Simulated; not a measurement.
GaN with an N vacancy — gradients around a point defect

Defect: an N vacancy, cell charge +1, 47 atoms; a supercell of GaN (wurtzite type, P6_3mc) built from an entry of the Crystallography Open Database (COD) (the entry's cell lengths or inner coordinates differ somewhat from later room-temperature determinations), with all atoms left at the host's positions.

```
CELL_PARAMETERS angstrom
6.36000 0.00000 0.00000
-4.77000 8.26188 0.00000
0.00000 0.00000 10.33200
ATOMIC_POSITIONS crystal
Ga 0.16667 0.22222 0.00000
Ga 0.16667 0.22222 0.50000
Ga 0.16667 0.55556 0.00000
Ga 0.16667 0.55556 0.50000
Ga 0.16667 0.88889 0.00000
Ga 0.16667 0.88889 0.50000
Ga 0.66667 0.22222 0.00000
Ga 0.66667 0.22222 0.50000
Ga 0.66667 0.55556 0.00000
Ga 0.66667 0.55556 0.50000
Ga 0.66667 0.88889 0.00000
Ga 0.66667 0.88889 0.50000
Ga 0.33333 0.11111 0.25000
Ga 0.33333 0.11111 0.75000
Ga 0.33333 0.44444 0.25000
Ga 0.33333 0.44444 0.75000
Ga 0.33333 0.77778 0.25000
Ga 0.33333 0.77778 0.75000
Ga 0.83333 0.11111 0.25000
Ga 0.83333 0.11111 0.75000
Ga 0.83333 0.44444 0.25000
Ga 0.83333 0.44444 0.75000
Ga 0.83333 0.77778 0.25000
Ga 0.83333 0.77778 0.75000
N 0.16667 0.22222 0.68750
N 0.16667 0.55556 0.18750
N 0.16667 0.55556 0.68750
N 0.16667 0.88889 0.18750
N 0.16667 0.88889 0.68750
N 0.66667 0.22222 0.18750
N 0.66667 0.22222 0.68750
N 0.66667 0.55556 0.18750
N 0.66667 0.55556 0.68750
N 0.66667 0.88889 0.18750
N 0.66667 0.88889 0.68750
N 0.33333 0.11111 0.43750
N 0.33333 0.11111 0.93750
N 0.33333 0.44444 0.43750
N 0.33333 0.44444 0.93750
N 0.33333 0.77778 0.43750
N 0.33333 0.77778 0.93750
N 0.83333 0.11111 0.43750
N 0.83333 0.11111 0.93750
N 0.83333 0.44444 0.43750
N 0.83333 0.44444 0.93750
N 0.83333 0.77778 0.43750
N 0.83333 0.77778 0.93750
```

Atom numbers follow the list; atoms alike are taken as one site, whose name carries the number of the first.

The vacancy sits at fractional position (0.1667, 0.2222, 0.1875).

Level of theory: DFT, PBE, plane waves and PAW, scalar-relativistic, collinear spin, 420 eV cutoff, Γ-centred 4×3×2 k-points, Fermi–Dirac smearing 0.01 eV, cell charge +1. Start moments as typed (μB): 0.5 0 0 0 0 0 0 0 0 0 0 0 0.5 0 0.5 0 0 0 0.5 0 0 0 0 0 0 0 0 0 0 0 0 0 0 0 0 0 0 0 0 0 0 0 0 0 0 0 0 by atom.

V_zz is the principal component of the electric field gradient with the largest magnitude, η = (V_xx − V_yy)/V_zz and C_Q = eQV_zz/h.

Moments used: Q(69Ga) = 171.0 mb; Q(14N) = 20.44 mb.

The last gradient column comes from a run on the pure host: its own cell of 4 atoms at the same lattice, PBE, 12×12×7 k-points, atoms as given. Small differences can come from the two k-meshes. Its pressure is 7 GPa.

**Question.** What gradients do the nuclei at and around the defect feel?

**Answer.** The start moments die out, and the cell ends without spin.

| site | atoms alike | distance (Å) | V_zz (10²¹ V/m²) | η | C_Q (MHz) | V_zz (η) in the pure host |
| --- | --- | --- | --- | --- | --- | --- |
| Ga1 | 1 | 1.94 | 12.75 | 0.01 | 52.7 | -0.24 (0.00) |
| Ga15 | 1 | 1.95 | 12.33 | 0.06 | 51.0 | -0.24 (0.00) |
| Ga19 | 1 | 1.95 | 11.83 | 0.13 | 48.9 | -0.24 (0.00) |
| Ga13 | 1 | 1.95 | 11.76 | 0.12 | 48.6 | -0.24 (0.00) |
| N38 | 1 | 3.17 | 1.46 | 0.12 | 0.724 | 0.071 (0.00) |
| N39 | 1 | 3.17 | 1.47 | 0.04 | 0.729 | 0.071 (0.00) |
| N31 | 1 | 6.07 | 0.40 | 0.31 | 0.200 | 0.071 (0.00) |
| Ga18 | 1 | 6.64 | -0.029 | 0.48 | -0.121 | -0.24 (0.00) |

The nearest sites are listed, then the nearest (where missing) and the farthest of each element: 8 of 47 sites, with |V_zz| up to 2.22 on the others.

Against the pure host, among the host's own atoms, the gradient tensor moves most on Ga1 at 1.94 Å, by 12.99 along its most changed direction (V_zz from -0.24 to 12.75); on Ga18, the farthest listed (6.64 Å), it moves by 0.25. On Ga15, Ga19, Ga13 and N39 the largest value lies along another axis than in the host, so the two V_zz can't be compared directly. On Ga1 the defect's part outweighs the host's, and V_zz turns sign along the same axis.

The defect repeats with the cell of 47 atoms, so it feels its images. N31 and Ga18 lie about as near to a second image as to the first, so V_zz and η there (zeros too) aren't those beside a lone defect. The shape of the repeated cell lowers the symmetry of the defect's site from 3m to 1, so η and the spread among like neighbours partly reflect the cell. A uniform background compensates the cell's charge. The cell keeps the host's lattice, and with the defect in it the PBE pressure is 7 GPa (in a charged cell this depends on the convention for the mean potential).  The neighbours have not yet relaxed around the defect (largest force 0.71 eV/Å), and relaxing can change the values around it severalfold.

Time and hardware: of two timed runs behind this (inputs of 4 to 47 atoms), the shorter took 19 s of wall time and the longer 5.2 min, on 1 to 4 threads of Arm Neoverse N1 or Arm Neoverse V1. Launch command of the longer: `dft run input.yaml --threads 4 --pin off --max-ram 10240MiB --backend cpu --events-out ev --progress --plain --runs-dir out`. The machines were shared with other jobs. The program was a development build.
